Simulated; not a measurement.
**CuCl2: the effect of functional**

The system is CuCl2.

```
Cu Cl
1.0
    -2.20883    2.20883    6.71987
     2.20883   -2.20883    6.71987
     2.20883    2.20883   -6.71987
Cu Cl
1 2
Cartesian
  0.0000 0.0000 0.0000
  2.2088 0.0000 0.0000
  0.0000 2.2088 0.0000
```

Measurements of this composition are mostly on another form, of space group No. 12.

The cell isn't the ideal one: volume scaled by 0.94.

Alike in all runs:

* Program: an electronic-structure code
* Task: single point
* Potentials or basis: built-in PAW
* k mesh: 8 × 8 × 8
* Occupations: fermi-dirac, width 0.05 eV
* Spin: no spin polarisation

Task: One run gave: pressure -0.5 GPa. Which functional did it use?
A. PBEsol
B. r2SCAN
C. LDA

Result: C.

```csv
functional,cutoff,pressure (GPa)
LDA,420 eV (not typed: the program's choice for these potentials),-0.5
PBEsol,420 eV (not typed: the program's choice for these potentials),0.6
r2SCAN,500 eV (not typed: the program's choice for these potentials),1.4
```

Caveats: an odd number of electrons without spin polarisation forces a metal; a magnetic or distorted state may lie lower; the run has no spin polarisation; the PAW data sets come from PBE, with cores solved anew for the run's functional, which leaves a small shift of forces and pressure.

Runs at the PBE level aren't shown here.

Wall times with 3 atoms in the input: PBEsol single point, 7.1 s; LDA single point, 7.3 s; r2SCAN single point, 17 s. They ran on one thread of Intel Xeon at 2.3 GHz. Launch command: `dft run input.yaml --threads 1 --pin off --max-ram 3584MiB --backend cpu --events-out ev --progress --plain --runs-dir out`. Each time covers all that its run computed. The hosts were shared with other jobs. The program was a development build.
